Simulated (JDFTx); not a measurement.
The system is BaO.

```
CELL_PARAMETERS angstrom
0.00000 2.75000 2.75000
2.75000 0.00000 2.75000
2.75000 2.75000 0.00000
ATOMIC_POSITIONS crystal
Ba 0.00000 0.00000 0.00000
O 0.50000 0.50000 0.50000
```

Base run:

| Quantity | Value |
| --- | --- |
| Program | JDFTx 1.7.0 (patched build) |
| Functional | PBE |
| Potentials or basis | PseudoDojo-SR-PBE-0.5-standard |
| Cutoff | 1143 eV |
| Density cutoff | 9143 eV |
| k mesh | 8 × 8 × 8 |
| Occupations | fermi-dirac, width 0.05 eV |
| Spin | no spin polarisation |

Its results: band gap on the k mesh 1.98 eV, direct; pressure 2.8 GPa.

Task: After a change of settings the same cell gave: band gap on the k mesh 2.10 eV, direct; pressure 6.2 GPa. Which change was it?
A. functional from PBE to r2SCAN; potentials or basis from PseudoDojo-SR-PBE-0.5-standard to SG15-PBE-1.2; cutoff from 1143 eV to 1088 eV; density cutoff from 9143 eV to 8708 eV
B. functional from PBE to HSE06; cutoff from 1143 eV to 980 eV; density cutoff from 9143 eV to 7837 eV; k mesh from 8 × 8 × 8 to 3 × 3 × 3
C. functional from PBE to LDA; potentials or basis from PseudoDojo-SR-PBE-0.5-standard to PseudoDojo-SR-LDA-0.4.1-standard
D. functional from PBE to BLYP

Result: D.

BLYP binds less tightly than PBE, so the same cell stands under more pressure.

Caveats: the empty levels aren't tightly converged; spin-orbit coupling is left out, which moves the levels of the heavy elements; the potentials were made for another functional, which shifts forces and pressure (some runs).

Time and hardware: 9 timed runs behind this (inputs of 2 atoms) needed 18 s to 9.8 min of wall time each (median 2.4 min), on one thread of Arm Neoverse V1 or Intel Xeon 6975P-C (Granite Rapids). Among them: LDA single point, 53 s; BLYP single point, 2.3 min; PBE single point, 2.4 min; r2SCAN single point, 4.3 min; HSE06 single point, 9.8 min. This isn't a like-for-like benchmark. The hosts were shared with other jobs, which can slow a run.
